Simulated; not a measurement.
**YSb under changes of volume**

One of the cells (29.647 Å³/atom); the others are scaled copies at fixed shape and fractional positions:

```
CELL_PARAMETERS angstrom
0.00000 3.09500 3.09500
3.09500 0.00000 3.09500
3.09500 3.09500 0.00000
ATOMIC_POSITIONS crystal
Sb 0.00000 0.00000 0.00000
Y 0.50000 0.50000 0.50000
```

```yaml
Program: an electronic-structure code
Functional: r2SCAN
Potentials_or_basis: all-electron LAPW, scalar-relativistic
Cutoff: 183 eV (chosen from the basis error)
Basis_error_allowed: 0.001 eV/atom
k_mesh: 8 × 8 × 8
Occupations: fermi-dirac, width 0.05 eV
Spin: no spin polarisation
```

```csv
volume (Å³/atom),energy over the lowest point (meV/atom),pressure (GPa)
27.868,30.79,5.2
28.461,?,?
29.054,4.72,2.0
29.647,0.00,0.6
30.240,0.09,-0.6
30.833,4.56,-1.8
31.426,12.99,-2.8
```

Q: What does the run at 28.461 Å³/atom give?

A: Energy over the lowest point 14.78 meV/atom; pressure 3.5 GPa.

Worked out: A Birch-Murnaghan fit of order 3 (a polynomial in V^(-2/3)) to the other rows has its minimum at 29.93 Å³/atom with B0 = V·E''(V) = 63 GPa and B' = 4.1. It gives 14.80 meV/atom at 28.461 Å³/atom, against the run's 14.78, and -dE/dV = 3.5 GPa, against 3.5.

Energies are extrapolated to zero smearing.

Run times: 7 timed runs behind this (r2SCAN single point; inputs of 2 atoms) took 12 to 13 s of wall time each (median 13 s), on one thread of Arm Neoverse V1. Launch command: `dft run input.yaml --threads 1 --pin off --max-ram 3072MiB --backend cpu --events-out ev --progress --plain --runs-dir out`. The hosts were shared with other jobs. The program was a development build.
